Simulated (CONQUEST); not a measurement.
**ZnSe (Stilleite) under changes of volume**

One of the cells (22.757 Å³/atom); the others are scaled copies at fixed shape and fractional positions:

```
Se Zn
1.0
     4.00760    0.00000    0.00000
     0.00000    4.00760    0.00000
     0.00000    0.00000    5.66760
Se Zn
2 2
Cartesian
  0.0000 2.0038 1.4169
  2.0038 0.0000 4.2507
  0.0000 0.0000 0.0000
  2.0038 2.0038 2.8338
```

| Quantity | Value |
| --- | --- |
| Program | CONQUEST 1.3 |
| Functional | LDA |
| Potentials or basis | PseudoDojo NC LDA, DZP, grid of 40 × 40 × 60 points |
| k mesh | 7 × 7 × 5 |
| Occupations | fermi-dirac, width 0.05 eV |
| Spin | no spin polarisation |

```csv
volume (Å³/atom),energy over the lowest point (meV/atom),pressure (GPa),gap on the mesh (eV)
21.391,8.86,3.3,1.57
21.846,2.03,1.5,1.46
22.301,0.00,0.0,1.35
22.757,1.57,-1.2,1.25
23.212,?,?,?
23.667,14.62,-3.4,1.07
24.122,25.64,-4.3,0.99
```

Task: What does the run at 23.212 Å³/atom give?

Result: Energy over the lowest point 6.39 meV/atom; pressure -2.3 GPa; gap on the mesh 1.16 eV.

Worked out: A Birch-Murnaghan fit of order 3 (a polynomial in V^(-2/3)) to the other rows has its minimum at 22.33 Å³/atom with B0 = V·E''(V) = 66 GPa and B' = 4.7. It gives 6.58 meV/atom at 23.212 Å³/atom, against the run's 6.39, and -dE/dV = -2.3 GPa, against -2.3. A straight line through the other rows of the gap, of slope -4.83 eV per unit of ln V, gives 1.17 eV, against the run's 1.16.

Energies are extrapolated to zero smearing.

Caveats: an odd mesh through Γ misses points on the zone boundary, where band edges often lie; the basis of atomic orbitals isn't converged, which shifts pressures, moduli and gaps; the run breaks the cell's symmetry a little (some runs). Spin-orbit coupling on Se is left out.

Run times: 7 timed runs behind this (LDA equation of state) took 31 to 47 s of wall time each (median 41 s), on one thread of Intel Xeon Platinum 8488C (Sapphire Rapids). Launch command: `Conquest`. The hosts were shared with other jobs.
